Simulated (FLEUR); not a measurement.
Runs of FLEUR MaX-R8.1 (patched build s14) on RbAu. Symmetry: Pm-3m, No. 221, cubic system. The conventional cell has a = 4.098 Å, b = 4.098 Å, c = 4.098 Å, α = 90.00°, β = 90.00°, γ = 90.00°. Au (site symmetry m-3m) is surrounded by 8 Rb at 3.55 Å. Rb (site symmetry m-3m) is surrounded by 8 Au at 3.55 Å. 

```csv
task,level,k mesh,max iterations,mixing factor,mixer,mixer history,density convergence,gap on the mesh (eV),V0 of scaled cells (Å³/atom),B0 (GPa)
single point,HSE06,4 × 4 × 4,30,0.05,Anderson,15,0.0001 me/bohr^3,(a),-,-
equation of state,r2SCAN,7 × 7 × 7,-,-,-,-,-,-,34.53,14
equation of state,PBEsol,7 × 7 × 7,-,-,-,-,-,-,(b),16
single point,PBEsol,7 × 7 × 7,60,0.05,Anderson,15,1e-05 me/bohr^3,1.05,-,-
```

Alike in all rows: potentials or basis all-electron, FLAPW; no spin polarisation; cell as given; smearing fermi-dirac 0.05 eV; kmax 4.1 1/bohr.

Question: Fill in the values left out.

Answer: (a) 0.34; (b) 32.52.

Caveats: spin-orbit coupling is left out, which moves the levels of the heavy elements (some runs); core states are solved in the semilocal potential (some runs); the meta-GGA is that of a development version, with a GGA for the radial functions and cores and without core tails (some runs); an odd mesh through Γ misses points on the zone boundary, where band edges often lie (some runs).

A k mesh can miss the band edges, and the runs leave out spin-orbit coupling on Au, Rb.

Not every run made on this cell is shown here.

Wall times with 2 atoms in the input, where recorded: PBEsol single point, 40 s on one thread of AMD EPYC 9R45 (Zen 5); HSE06 single point, 24 min on 2 threads of AMD EPYC 7R13 (Zen 3). Launch command of the longer: `inpgen -f crystal.txt -profile fastHighL; OMP_NUM_THREADS=2 fleur -warn_only`. Each time covers all that its run computed. The hosts were shared, so the times are rough.
